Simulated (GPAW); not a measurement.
# YN (Fm-3m) in GPAW: settings compared

One crystal, YN, is run at these levels: PBEsol, r2SCAN, TB-mBJ, PBE+U; tasks: equation of state, band structure, single point, RPA correlation energy.

Everything below comes from runs of GPAW 26.7.0. Logs are shortened: lines on timing, memory, paths and dates and some standing lists are left out, and cuts for length are marked. The log counts tension as positive stress, the text compression.

### Step 1. The structure

It takes space group Fm-3m (No. 225, cubic). The conventional cell has a = 4.877 Å, b = 4.877 Å, c = 4.877 Å, α = 90.00°, β = 90.00°, γ = 90.00°. Y (site symmetry m-3m) is surrounded by 6 N at 2.44 Å. N (site symmetry m-3m) has 6 Y at 2.44 Å as nearest neighbours.

### Step 2. Equation of state, PBEsol

File run.py:

```python
from ase import Atoms
from ase.eos import EquationOfState
from ase.io import Trajectory
from ase.units import GPa
from gpaw import GPAW, PW, setup_paths

setup_paths.insert(0, '.')

atoms = Atoms(['Y', 'N'],
              cell=[[0.0, 2.4385, 2.4385],
                    [2.4385, 0.0, 2.4385],
                    [2.4385, 2.4385, 0.0]],
              scaled_positions=[[0.0, 0.0, 0.0],
                                [0.5, 0.5, 0.5]],
              pbc=True)

traj = Trajectory('eos.traj', 'w')
volumes, energies = [], []
for x in [0.94, 0.96, 0.98, 1.0, 1.02, 1.04, 1.06]:
    a = atoms.copy()
    a.set_cell(atoms.cell * x**(1 / 3), scale_atoms=True)
    calc = GPAW(mode=PW(800),
                xc='PBEsol',
                kpts={'size': (9, 9, 9), 'gamma': True},
                occupations={'name': 'fermi-dirac', 'width': 0.05},
                nbands=18,
                convergence={'density': 1e-05, 'energy': 1e-05},
                maxiter=150,
                txt=f'eos-{x:.2f}.txt')
    a.calc = calc
    energies.append(a.get_potential_energy(force_consistent=True))
    volumes.append(a.get_volume())
    p = -a.get_stress()[:3].mean() / GPa
    calc.write(f'eos-{x:.2f}.gpw')
    traj.write(a)
    print(f'{x:.2f} {volumes[-1]:10.4f} A^3 {energies[-1]:14.6f} eV {p:9.3f} GPa', flush=True)

v0, e0, B = EquationOfState(volumes, energies, eos='birchmurnaghan').fit()
print(f'V0 = {v0:.4f} A^3, E0 = {e0:.6f} eV, B0 = {B / GPa:.2f} GPa')
```

Potentials or basis: PAW data sets generated in the run's folder for this functional, pw.

Launch:

```bash
> gpaw-setup -f PBEsol N Y
> OMP_NUM_THREADS=1 python run.py
```

Log:

```text
__  _  _
 | _ |_)|_||  |
 |__||  | ||/\| - 26.7.0

Input parameters:
  mode=PW(ecut=800.0),
  convergence={'density': 1e-05, 'energy': 1e-05},
  kpts=MonkhorstPack(size=(9, 9, 9), gamma=True),
  maxiter=150,
  nbands=18,
  occupations=Occupations(name='fermi-dirac', width=0.05),
  xc=XC(name='PBEsol')

Diagonalizing LCAO Hamiltonian
Converting LCAO to pw mode

               N

       Y

Atoms  # Å, Bohr magnetons
|   | symbol |        x |        y |        z |    initial magnetic moments |
|---|--------|----------|----------|----------|-----------------------------|
| 0 |      Y | 0.000000 | 0.000000 | 0.000000 | ( 0.0000,  0.0000,  0.0000) |
| 1 |      N | 2.388721 | 2.388721 | 2.388721 | ( 0.0000,  0.0000,  0.0000) |

Unit cell  # Å
| periodic |        x |        y |        z |  lengths |    angles |
|----------|----------|----------|----------|----------|-----------|
|      yes | 0.000000 | 2.388721 | 2.388721 | 3.378161 | 60.000000 |
|      yes | 2.388721 | 0.000000 | 2.388721 | 3.378161 | 60.000000 |
|      yes | 2.388721 | 2.388721 | 0.000000 | 3.378161 | 60.000000 |

Number of symmetries: 48
Symmetry operations  # r_c * U_cc + t_c -> r_c
|    | kind |            matrix            |
|----|------|------------------------------|
|  0 |  σ   |  1, 0, 0,  1, 0,-1,  1,-1, 0 |
|  1 |  C2  |  1, 0, 0,  1,-1, 0,  1, 0,-1 |
|  2 |  E   |  1, 0, 0,  0, 1, 0,  0, 0, 1 |
|  3 |  σ   |  1, 0, 0,  0, 0, 1,  0, 1, 0 |
|  4 |  C4  |  1, 0,-1,  1, 0, 0,  1,-1, 0 |
|  5 |  S6  |  1, 0,-1,  1,-1, 0,  1, 0, 0 |
|  6 |  σ   |  1, 0,-1,  0, 1,-1,  0, 0,-1 |
|  7 |  C3  |  1, 0,-1,  0, 0,-1,  0, 1,-1 |
|  8 |  S6  |  1,-1, 0,  1, 0, 0,  1, 0,-1 |
|  9 |  C4  |  1,-1, 0,  1, 0,-1,  1, 0, 0 |
| 10 |  C3  |  1,-1, 0,  0,-1, 1,  0,-1, 0 |
| 11 |  σ   |  1,-1, 0,  0,-1, 0,  0,-1, 1 |
| 12 |  σ   |  0, 1, 0,  1, 0, 0,  0, 0, 1 |
| 13 |  C4  |  0, 1, 0,  0, 1,-1, -1, 1, 0 |
| 14 |  C3  |  0, 1, 0,  0, 0, 1,  1, 0, 0 |
| 15 |  S6  |  0, 1, 0, -1, 1, 0,  0, 1,-1 |
| 16 |  C2  |  0, 1,-1,  1, 0,-1,  0, 0,-1 |
| 17 |  σ   |  0, 1,-1,  0, 1, 0, -1, 1, 0 |
| 18 |  S4  |  0, 1,-1,  0, 0,-1,  1, 0,-1 |
| 19 |  C4  |  0, 1,-1, -1, 1, 0,  0, 1, 0 |
| 20 |  C3  |  0, 0, 1,  1, 0, 0,  0, 1, 0 |
| 21 |  σ   |  0, 0, 1,  0, 1, 0,  1, 0, 0 |
| 22 |  S6  |  0, 0, 1,  0,-1, 1, -1, 0, 1 |
| 23 |  C4  |  0, 0, 1, -1, 0, 1,  0,-1, 1 |
| 24 |  S4  |  0, 0,-1,  1, 0,-1,  0, 1,-1 |
| 25 |  C3  |  0, 0,-1,  0, 1,-1,  1, 0,-1 |
| 26 |  C2  |  0, 0,-1,  0,-1, 0, -1, 0, 0 |
| 27 |  S6  |  0, 0,-1, -1, 0, 0,  0,-1, 0 |
| 28 |  S4  |  0,-1, 1,  1,-1, 0,  0,-1, 0 |
| 29 |  C4  |  0,-1, 1,  0, 0, 1, -1, 0, 1 |
| 30 |  C2  |  0,-1, 1,  0,-1, 0,  1,-1, 0 |
| 31 |  σ   |  0,-1, 1, -1, 0, 1,  0, 0, 1 |
| 32 |  C3  |  0,-1, 0,  1,-1, 0,  0,-1, 1 |
| 33 |  S6  |  0,-1, 0,  0, 0,-1, -1, 0, 0 |
| 34 |  S4  |  0,-1, 0,  0,-1, 1,  1,-1, 0 |
| 35 |  C2  |  0,-1, 0, -1, 0, 0,  0, 0,-1 |
| 36 |  C2  | -1, 1, 0,  0, 1, 0,  0, 1,-1 |
| 37 |  S6  | -1, 1, 0,  0, 1,-1,  0, 1, 0 |
| 38 |  S4  | -1, 1, 0, -1, 0, 1, -1, 0, 0 |
| 39 |  C3  | -1, 1, 0, -1, 0, 0, -1, 0, 1 |
| 40 |  S6  | -1, 0, 1,  0, 0, 1,  0,-1, 1 |
| 41 |  C2  | -1, 0, 1,  0,-1, 1,  0, 0, 1 |
[... 59 lines left out ...]
    charge:  0.0  # [|e|]
    compensation charges:
      type: gauss
      rc: 0.40  # [Å]
      lmax: 2
    cutoffs:
      filter: 2.39  # [Å]
      core: 1.70  # [Å]
    projectors
    | kind |    occ | energy [eV] | rcut [Å] |
    |------|--------|-------------|----------|
    |   4s |  2.000 |     -47.929 |    1.328 |
    |   5s |  2.000 |      -4.119 |    1.328 |
    |   4p |  6.000 |     -27.892 |    1.318 |
    |   5p |  0.000 |      -1.425 |    1.318 |
    |   4d |  1.000 |      -2.527 |    1.286 |
    |    d |        |      24.684 |    1.286 |

    Using partial waves for Y as LCAO basis

  N:
    name:    Nitrogen
    Z:       7.0
    valence: 5
    core:    2
    charge:  0.0  # [|e|]
    compensation charges:
      type: gauss
      rc: 0.18  # [Å]
      lmax: 2
    cutoffs:
      filter: 1.11  # [Å]
      core: 0.96  # [Å]
    projectors
    | kind |    occ | energy [eV] | rcut [Å] |
    |------|--------|-------------|----------|
    |   2s |  2.000 |     -18.455 |    0.603 |
    |   2p |  3.000 |      -7.035 |    0.529 |
    |    s |        |       8.756 |    0.603 |
    |    p |        |      20.177 |    0.529 |
    |    d |        |       0.000 |    0.577 |

    Using partial waves for N as LCAO basis

Reference energy: -93513.408812  # eV

eigensolver:
  PPCG
  Converge bands: occupied
  niter=2

density mixing:
  MSR1-Mixer
  Pratt-step length: 0.05
  Maximum mixing coefficient: 0.75
  Old densities: 10
  SVD Regularization: 0.005
  Good broyden scale: 1.0
  Trust region scale: 1.0
  Backstep threshold: 4.0
  History deletion threshold: 6.0
  Fourier metric: weight=20.0, sigma=0.015

occupation numbers:
  Fermi-Dirac:
    width: 0.0500  # eV

poisson solver:
  ecut: 6400.0  # eV

xc functional:
  name: PBEsol with 2 nearest neighbor stencil

convergence criteria:
- Maximum integral of absolute [dens]ity change: 1e-05 electrons / valence electron
- Maximum [total energy] change in last 3 cyles: 1e-05 eV / valence electron
- Maximum integral of absolute [eigenst]ate change: 4e-08 eV^2 / valence electron
maximum number of iterations: 150

SCF iterations
|iter     | |      energy | eigst |  dens |
|---------|-|-------------|-------|-------|
|iter:   1| |  -19.415984 | -0.22 |       |
|iter:   2| |  -18.769582 | -2.17 | -0.83 |
|iter:   3| |  -17.441294 | -1.29 | -0.89 |
|iter:   4| |  -17.432767 | -2.74 | -1.51 |
|iter:   5| |  -17.434860 | -3.20 | -1.71 |
|iter:   6| |  -17.434233 | -4.67 | -2.58 |
|iter:   7| |  -17.434239 | -5.94 | -3.24 |
|iter:   8| |  -17.434242c| -7.24 | -3.84 |
|iter:   9| |  -17.434241c| -8.10c| -4.21 |
|iter:  10| |  -17.434241c| -9.33c| -5.42c|

Converged in 10 steps
Energy contributions relative to reference atoms: (reference = -93513.408812)

Energy contributions:
  Kinetic:          20.557295
  Coulomb:         -19.398810
  Zero:             -0.240258
  External:          0.000000
  Xc:              -18.352048
  Entropy:          -0.000841
  Spinorbit:         0.000000
  ----------------------------
  Free energy:     -17.434662
  Extrapolated:    -17.434241

dipole moment: (-17.817098, -17.817098, -17.817098)  # |e|*Ang

Fermi level: 9.031
Eigenvalues  # (at kpt = [0.000, 0.000, 0.000])
| band index |      eig [eV] | occ [0-2] |
|------------|---------------|-----------|
|          0 |       -31.354 |     2.000 |
|          1 |       -10.984 |     2.000 |
|          2 |       -10.984 |     2.000 |
|          3 |       -10.984 |     2.000 |
|          4 |        -3.968 |     2.000 |
|          5 |         9.026 |     1.053 |
[... 8 lines left out ...]
|         14 |        19.988 |     0.000 |
|         15 |        33.649 |     0.000 |
|        ... |               |           |
|         17 |        33.649 |     0.000 |

Gap: 0.059 eV
Transition (v -> c):
  (s=0, k=0, n=7, [0.00, 0.00, 0.00]) -> (s=0, k=30, n=8, [0.44, 0.44, 0.00])
Direct/indirect transitions are different
Direct gap: 0.408 eV
Transition at: (s=0, k=30, n=7, [0.44, 0.44, 0.00])

Stress tensor  # eV/Ang^3
|         x |         y |         z |
|-----------|-----------|-----------|
| -0.050217 | -0.000000 |  0.000000 |
| -0.000000 | -0.050217 |  0.000000 |
|  0.000000 |  0.000000 | -0.050217 |

# Writing to eos-0.94.gpw (mode='')
```

stdout:

```text
0.94    27.2600 A^3     -17.434662 eV     8.046 GPa
0.96    27.8400 A^3     -17.457761 eV     3.889 GPa
0.98    28.4200 A^3     -17.466570 eV     0.148 GPa
1.00    29.0000 A^3     -17.462464 eV    -3.218 GPa
1.02    29.5800 A^3     -17.446961 eV    -6.243 GPa
1.04    30.1600 A^3     -17.420990 eV    -8.963 GPa
1.06    30.7400 A^3     -17.385551 eV   -11.412 GPa
V0 = 28.5191 A^3, E0 = -17.466734 eV, B0 = 171.05 GPa
```

Run time: 2.2 min. Hardware: 1 thread of Arm Neoverse V2, shared host; peak memory 0.22 GiB.

Results:

```
Equilibrium volume                      : 14.26 Å³/atom
Bulk modulus                            : 171 GPa
Pressure derivative of the bulk modulus : 4.1
```

Energy against volume, from the lowest point:
```
volume (Å³/atom)  energy (meV/atom)
          13.630              15.95
          13.920               4.40
          14.210               0.00
          14.500               2.05
          14.790               9.80
          15.080              22.79
          15.370              40.51
```

### Step 3. Band structure, r2SCAN

File run.py:

```python
from ase import Atoms
from ase.dft.bandgap import bandgap
from ase.io import write
from ase.units import GPa
from gpaw import GPAW, PW

atoms = Atoms(['Y', 'N'],
              cell=[[0.0, 2.4385, 2.4385],
                    [2.4385, 0.0, 2.4385],
                    [2.4385, 2.4385, 0.0]],
              scaled_positions=[[0.0, 0.0, 0.0],
                                [0.5, 0.5, 0.5]],
              pbc=True)

calc = GPAW(mode=PW(800),
            xc='MGGA_X_R2SCAN+MGGA_C_R2SCAN',
            kpts={'size': (9, 9, 9), 'gamma': True},
            occupations={'name': 'fermi-dirac', 'width': 0.05},
            nbands=18,
            convergence={'density': 1e-05, 'energy': 1e-05},
            maxiter=150,
            txt='gpaw.txt')
atoms.calc = calc
energy = atoms.get_potential_energy()
forces = atoms.get_forces()
stress = atoms.get_stress()
calc.write('gs.gpw')
write('result.traj', atoms)
print(f'Energy: {energy:.6f} eV')
print('Forces (eV/A):')
print(forces.round(4))
print('Stress (GPa):', (stress / GPa).round(3))
print('Fermi level:', round(calc.get_fermi_level(), 4), 'eV')
print(f'Gap: {bandgap(calc)[0]:.4f} eV, direct: {bandgap(calc, direct=True)[0]:.4f} eV')

path = atoms.cell.bandpath('GXWKGLUWLK,UX', npoints=100, eps=1e-4)
bs_calc = calc.fixed_density(kpts=path, symmetry='off', nbands=27,
                             convergence={'bands': 'CBM+6.0', 'eigenstates': 1e-6}, txt='bands.txt')
bs = bs_calc.band_structure()
bs.write('bs.json')
print(f'Gap on the path: {bandgap(bs_calc)[0]:.4f} eV')
```

Potentials or basis: GPAW PAW data sets (gpaw-data 1.2.1), pw.

Launch:

```bash
> OMP_NUM_THREADS=1 python run.py
```

Run time: 2.1 min. Hardware: 1 thread of Arm Neoverse V2, shared host; peak memory 0.41 GiB.

The run converged. Its results:

* Free energy: -29.0323 eV
* Pressure: 1.2 GPa
* Band gap on the k mesh: 0.64 eV, indirect (least direct gap 1.05 eV)
* Band gap along the path: 0.58 eV, indirect (least direct gap 0.97 eV)

Levels at the corners of the path, in eV from the valence-band top:
```csv
point,band 6,band 7,band 8,band 9,band 10,band 11
Γ,0.00,0.00,0.00,3.58,3.58,3.58
X,-1.51,-0.39,-0.39,0.58,7.34,7.84
W,-2.20,-1.53,-1.53,4.48,4.48,7.86
K,-2.18,-1.59,-1.35,2.88,6.84,7.57
Γ,0.00,0.00,0.00,3.58,3.58,3.58
L,-4.07,-2.31,-2.31,6.27,6.91,6.91
U,-2.18,-1.59,-1.35,2.88,6.84,7.57
W,-2.20,-1.53,-1.53,4.48,4.48,7.86
L,-4.07,-2.31,-2.31,6.27,6.91,6.91
K,-2.18,-1.59,-1.35,2.88,6.84,7.57
U,-2.18,-1.59,-1.35,2.88,6.84,7.57
X,-1.51,-0.39,-0.39,0.58,7.34,7.84
```

Caveat: the PAW data sets were made with another functional, which shifts forces and pressure a little.

### Step 4. Equation of state, r2SCAN

File run.py:

```python
from ase import Atoms
from ase.eos import EquationOfState
from ase.io import Trajectory
from ase.units import GPa
from gpaw import GPAW, PW

atoms = Atoms(['Y', 'N'],
              cell=[[0.0, 2.4385, 2.4385],
                    [2.4385, 0.0, 2.4385],
                    [2.4385, 2.4385, 0.0]],
              scaled_positions=[[0.0, 0.0, 0.0],
                                [0.5, 0.5, 0.5]],
              pbc=True)

traj = Trajectory('eos.traj', 'w')
volumes, energies = [], []
for x in [0.94, 0.96, 0.98, 1.0, 1.02, 1.04, 1.06]:
    a = atoms.copy()
    a.set_cell(atoms.cell * x**(1 / 3), scale_atoms=True)
    calc = GPAW(mode=PW(800),
                xc='MGGA_X_R2SCAN+MGGA_C_R2SCAN',
                kpts={'size': (9, 9, 9), 'gamma': True},
                occupations={'name': 'fermi-dirac', 'width': 0.05},
                nbands=18,
                convergence={'density': 1e-05, 'energy': 1e-05},
                maxiter=150,
                txt=f'eos-{x:.2f}.txt')
    a.calc = calc
    energies.append(a.get_potential_energy(force_consistent=True))
    volumes.append(a.get_volume())
    p = -a.get_stress()[:3].mean() / GPa
    calc.write(f'eos-{x:.2f}.gpw')
    traj.write(a)
    print(f'{x:.2f} {volumes[-1]:10.4f} A^3 {energies[-1]:14.6f} eV {p:9.3f} GPa', flush=True)

v0, e0, B = EquationOfState(volumes, energies, eos='birchmurnaghan').fit()
print(f'V0 = {v0:.4f} A^3, E0 = {e0:.6f} eV, B0 = {B / GPa:.2f} GPa')
```

Potentials or basis: GPAW PAW data sets (gpaw-data 1.2.1), pw.

Launch:

```bash
> OMP_NUM_THREADS=1 python run.py
```

Log:

```text
__  _  _
 | _ |_)|_||  |
 |__||  | ||/\| - 26.7.0

Input parameters:
  mode=PW(ecut=800.0),
  convergence={'density': 1e-05, 'energy': 1e-05},
  kpts=MonkhorstPack(size=(9, 9, 9), gamma=True),
  maxiter=150,
  nbands=18,
  occupations=Occupations(name='fermi-dirac', width=0.05),
  xc=XC(name='MGGA_X_R2SCAN+MGGA_C_R2SCAN')

Diagonalizing LCAO Hamiltonian
Converting LCAO to pw mode

               N

       Y

Atoms  # Å, Bohr magnetons
|   | symbol |        x |        y |        z |    initial magnetic moments |
|---|--------|----------|----------|----------|-----------------------------|
| 0 |      Y | 0.000000 | 0.000000 | 0.000000 | ( 0.0000,  0.0000,  0.0000) |
| 1 |      N | 2.388721 | 2.388721 | 2.388721 | ( 0.0000,  0.0000,  0.0000) |

Unit cell  # Å
| periodic |        x |        y |        z |  lengths |    angles |
|----------|----------|----------|----------|----------|-----------|
|      yes | 0.000000 | 2.388721 | 2.388721 | 3.378161 | 60.000000 |
|      yes | 2.388721 | 0.000000 | 2.388721 | 3.378161 | 60.000000 |
|      yes | 2.388721 | 2.388721 | 0.000000 | 3.378161 | 60.000000 |

Number of symmetries: 48
Symmetry operations  # r_c * U_cc + t_c -> r_c
|    | kind |            matrix            |
|----|------|------------------------------|
|  0 |  σ   |  1, 0, 0,  1, 0,-1,  1,-1, 0 |
|  1 |  C2  |  1, 0, 0,  1,-1, 0,  1, 0,-1 |
|  2 |  E   |  1, 0, 0,  0, 1, 0,  0, 0, 1 |
|  3 |  σ   |  1, 0, 0,  0, 0, 1,  0, 1, 0 |
|  4 |  C4  |  1, 0,-1,  1, 0, 0,  1,-1, 0 |
[... 165 lines left out ...]

xc functional:
  name: MGGA_X_R2SCAN+MGGA_C_R2SCAN with 2 nearest neighbor stencil

convergence criteria:
- Maximum integral of absolute [dens]ity change: 1e-05 electrons / valence electron
- Maximum [total energy] change in last 3 cyles: 1e-05 eV / valence electron
- Maximum integral of absolute [eigenst]ate change: 4e-08 eV^2 / valence electron
maximum number of iterations: 150

SCF iterations
|iter     | |      energy | eigst |  dens |
|---------|-|-------------|-------|-------|
|iter:   1| |  -36.045776 | -0.16 |       |
|iter:   2| |  -30.235257 | -1.39 | -0.82 |
|iter:   3| |  -29.665203 | -0.74 | -0.86 |
|iter:   4| |  -28.960327 | -1.35 | -1.08 |
|iter:   5| |  -28.959758 | -2.48 | -1.64 |
|iter:   6| |  -28.951195 | -3.15 | -1.92 |
|iter:   7| |  -28.951089 | -4.63 | -2.73 |
|iter:   8| |  -28.951092c| -6.52 | -3.78 |
|iter:   9| |  -28.951092c| -7.60c| -4.14 |
|iter:  10| |  -28.951092c| -8.09c| -5.02c|

Converged in 10 steps
Energy contributions relative to reference atoms: (reference = -93573.105437)

Energy contributions:
  Kinetic:          19.984486
  Coulomb:         -18.148411
  Zero:             -0.349549
  External:          0.000000
  Xc:              -30.437599
  Entropy:          -0.000039
  Spinorbit:         0.000000
  ----------------------------
  Free energy:     -28.951112
  Extrapolated:    -28.951092

dipole moment: (-17.792622, -17.792622, -17.792622)  # |e|*Ang

Fermi level: 9.291
Eigenvalues  # (at kpt = [0.000, 0.000, 0.000])
| band index |      eig [eV] | occ [0-2] |
|------------|---------------|-----------|
|          0 |       -32.880 |     2.000 |
|          1 |       -11.812 |     2.000 |
|          2 |       -11.812 |     2.000 |
|          3 |       -11.812 |     2.000 |
|          4 |        -4.769 |     2.000 |
|          5 |         9.044 |     1.986 |
[... 8 lines left out ...]
|         14 |        21.010 |     0.000 |
|         15 |        34.456 |     0.000 |
|        ... |               |           |
|         17 |        34.456 |     0.000 |

Gap: 0.526 eV
Transition (v -> c):
  (s=0, k=0, n=7, [0.00, 0.00, 0.00]) -> (s=0, k=30, n=8, [0.44, 0.44, 0.00])
Direct/indirect transitions are different
Direct gap: 0.879 eV
Transition at: (s=0, k=30, n=7, [0.44, 0.44, 0.00])

Stress tensor  # eV/Ang^3
|         x |         y |         z |
|-----------|-----------|-----------|
| -0.084593 | -0.000000 |  0.000000 |
| -0.000000 | -0.084593 | -0.000000 |
|  0.000000 | -0.000000 | -0.084593 |

# Writing to eos-0.94.gpw (mode='')
```

stdout:

```text
0.94    27.2600 A^3     -28.951112 eV    13.553 GPa
0.96    27.8400 A^3     -28.993325 eV     9.008 GPa
0.98    28.4200 A^3     -29.019875 eV     4.907 GPa
1.00    29.0000 A^3     -29.032284 eV     1.207 GPa
1.02    29.5800 A^3     -29.032122 eV    -2.129 GPa
1.04    30.1600 A^3     -29.020412 eV    -5.140 GPa
1.06    30.7400 A^3     -28.998224 eV    -7.861 GPa
V0 = 29.2762 A^3, E0 = -29.033742 eV, B0 = 168.88 GPa
```

It took 6.7 min on 1 thread of Arm Neoverse V2, shared host; peak memory 0.8 GiB.

What came out:

```
Equilibrium volume : 14.64 Å³/atom (rough: see the caveat)
Bulk modulus       : 169 GPa (rough)
```

Energy against volume, from the lowest point:
```tsv
volume (Å³/atom)	energy (meV/atom)
13.630	40.59
13.920	19.48
14.210	6.20
14.500	0.00
14.790	0.08
15.080	5.94
15.370	17.03
```

Caveat: the PAW data sets were made with another functional, which shifts forces and pressure a little.

(Continued in part 2 of 2.)
